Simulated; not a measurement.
Input and command of a calculation (plane waves; scalar-relativistic PAW potentials unless the input names others):

```yaml
crystal:
  lattice:
    - [0.0, 2.7234342405, 2.7234342405]
    - [2.7234342405, 0.0, 2.7234342405]
    - [2.7234342405, 2.7234342405, 0.0]
  atoms:
    - { symbol: Li, position: [0.0, 0.0, 0.0] }
    - { symbol: Br, position: [0.5, 0.5, 0.5] }
basis:
  ecutwfc: 420
kpoints:
  mp_grid: { grid: [8, 8, 8] }
hamiltonian:
  xc: pbesol
scf:
  occupations: { method: fixed }
  mixing: { algorithm: anderson, beta: 0.95, ndim: 1, preconditioner: none }
  max_iter: 60
output:
  forces: true
  eigenvalues: true
  stress: true
```

```bash
dft run input.yaml --threads 1 --pin off --max-ram 1228MiB --backend cpu --events-out ev --progress --plain --runs-dir out
```

Abridged log:
```
Basis set: ecut = 420 eV, 749 PW (Γ), exchange–correlation on 54×54×54 points (8 copies of the dense FFT grid, shifted against one another)
Bands: 9, of which v1, the nominal top of the filled ones, is band 5 counted from 1 (4 counted from 0)
Symmetry: 48 space group operations
k-points: 29 of 512
SCF iter   1: F=—  HF=-2942.586884 eV  |F-HF|=—  |Δ(HF+E_count)|=         —  Δρ=2.29e-3  dr2=2.85e-3  ethr=1.77e-3  ⟨swp⟩=5.7  Hψ=1622  notcnv=0  defer=52
SCF iter   2: F=—  HF=-2942.586319 eV  |F-HF|=—  |Δ(HF+E_count)|=   5.65e-4  Δρ=1.38e-3  dr2=1.08e-3  ethr=2.85e-5  ⟨swp⟩=2.3  Hψ=711  notcnv=0  defer=53
SCF iter   3: F=—  HF=-2942.586193 eV  |F-HF|=—  |Δ(HF+E_count)|=   1.26e-4  Δρ=1.12e-3  dr2=7.80e-4  ethr=1.08e-5  ⟨swp⟩=2.2  Hψ=446  notcnv=0  defer=53
SCF iter   4: F=—  HF=-2942.586107 eV  |F-HF|=—  |Δ(HF+E_count)|=   8.59e-5  Δρ=9.51e-4  dr2=5.61e-4  ethr=7.80e-6  ⟨swp⟩=2.0  Hψ=440  notcnv=0  defer=53
SCF iter   5: F=—  HF=-2942.586044 eV  |F-HF|=—  |Δ(HF+E_count)|=   6.31e-5  Δρ=8.06e-4  dr2=4.03e-4  ethr=5.61e-6  ⟨swp⟩=2.0  Hψ=440  notcnv=0  defer=53
SCF iter   6: F=—  HF=-2942.586000 eV  |F-HF|=—  |Δ(HF+E_count)|=   4.44e-5  Δρ=6.84e-4  dr2=2.91e-4  ethr=4.03e-6  ⟨swp⟩=2.0  Hψ=440  notcnv=0  defer=53
SCF iter   7: F=—  HF=-2942.585967 eV  |F-HF|=—  |Δ(HF+E_count)|=   3.27e-5  Δρ=5.80e-4  dr2=2.09e-4  ethr=2.91e-6  ⟨swp⟩=2.0  Hψ=440  notcnv=0  defer=53
SCF iter   8: F=—  HF=-2942.585944 eV  |F-HF|=—  |Δ(HF+E_count)|=   2.35e-5  Δρ=4.93e-4  dr2=1.51e-4  ethr=2.09e-6  ⟨swp⟩=2.0  Hψ=440  notcnv=0  defer=53
   ...
SCF iter  24: F=—  HF=-2942.585883 eV  |F-HF|=—  |Δ(HF+E_count)|=   1.22e-7  Δρ=3.56e-5  dr2=7.86e-7  ethr=1.09e-8  ⟨swp⟩=2.0  Hψ=377  notcnv=0  defer=1
SCF iter  25: F=—  HF=-2942.585883 eV  |F-HF|=—  |Δ(HF+E_count)|=   8.78e-8  Δρ=3.02e-5  dr2=5.66e-7  ethr=7.86e-9  ⟨swp⟩=2.0  Hψ=377  notcnv=0  defer=1
SCF iter  26: F=—  HF=-2942.585883 eV  |F-HF|=—  |Δ(HF+E_count)|=   6.30e-8  Δρ=2.56e-5  dr2=4.07e-7  ethr=5.66e-9  ⟨swp⟩=2.0  Hψ=377  notcnv=0  defer=1
SCF iter  27: F=—  HF=-2942.585883 eV  |F-HF|=—  |Δ(HF+E_count)|=   4.67e-8  Δρ=2.17e-5  dr2=2.93e-7  ethr=4.07e-9  ⟨swp⟩=2.0  Hψ=377  notcnv=0  defer=1
SCF iter  28: F=—  HF=-2942.585883 eV  |F-HF|=—  |Δ(HF+E_count)|=   3.23e-8  Δρ=1.84e-5  dr2=2.11e-7  ethr=2.93e-9  ⟨swp⟩=2.0  Hψ=377  notcnv=0  defer=1
SCF iter  29: F=—  HF=-2942.585883 eV  |F-HF|=—  |Δ(HF+E_count)|=   2.35e-8  Δρ=1.56e-5  dr2=1.52e-7  ethr=2.11e-9  ⟨swp⟩=2.0  Hψ=377  notcnv=0  defer=1
SCF iter  30: F=—  HF=-2942.585883 eV  |F-HF|=—  |Δ(HF+E_count)|=   1.69e-8  Δρ=1.33e-5  dr2=1.09e-7  ethr=1.52e-9  ⟨swp⟩=2.0  Hψ=377  notcnv=0  defer=1
SCF iter  31: F=-2942.585883 eV  HF=-2942.585883 eV  |F-HF|=6.11e-8  |Δ(HF+E_count)|=   1.21e-8  Δρ=1.13e-5  dr2=7.88e-8  ethr=1.00e-9  ⟨swp⟩=7.0  Hψ=1306  notcnv=0
SCF 1 converged in 31 iterations: F = -2942.585883 eV  dr2 = 7.88e-8
SCF converged after 31 iterations
Stability not checked: this state was not tested for a lower state beside it, because the mixer in use, unlike msr1, does not test its closes by its own steps (another_mixer; see scf.mixing.algorithm and scf.lower_state_search)
Free energy (F): -2942.585883 eV
Harris-Foulkes:  -2942.585883 eV  (|F-HF|=6.11e-8)
Internal energy: -2942.585883 eV  (E = F + TS)
E sigma→0 (E₀):  -2942.585883 eV
Fermi energy:    2.221221 eV
--- Forces (eV/Å), atoms counted from 1 ---
  atom   1  Li     0.00000000     0.00000000     0.00000000
  atom   2  Br     0.00000000     0.00000000     0.00000000
--- Stress (GPa, compression-positive) ---
       -0.547301       0.000000       0.000000
        0.000000      -0.547301       0.000000
        0.000000       0.000000      -0.547301
  P = ⅓ Tr σ = -0.5473 GPa (-5.473 kbar)
```

One setting here is unusual or wrong in general: mixing far too strong (scf.mixing: not typed → {"algorithm": "anderson", "beta": 0.95, "ndim": 1, "preconditioner": "none"}). For this cell it did little harm to the result: the run converged in 31 SCF iterations (reference: 6) with an energy at zero smearing within 0.01 meV/atom of the reference's, pressure -0.55 GPa, largest force 0.000 eV/Å, gap on the mesh 4.90 eV. A reference run from the same start on usual settings converged with pressure -0.55 GPa, largest force 0.000 eV/Å, gap on the mesh 4.90 eV.

Run times: of two timed runs behind this (inputs of 2 atoms), the shorter needed 3.4 s of wall time and the longer 7.2 s, on one thread (processor not recorded). Of these: PBEsol single point, 3.4 s. The program was a development build.
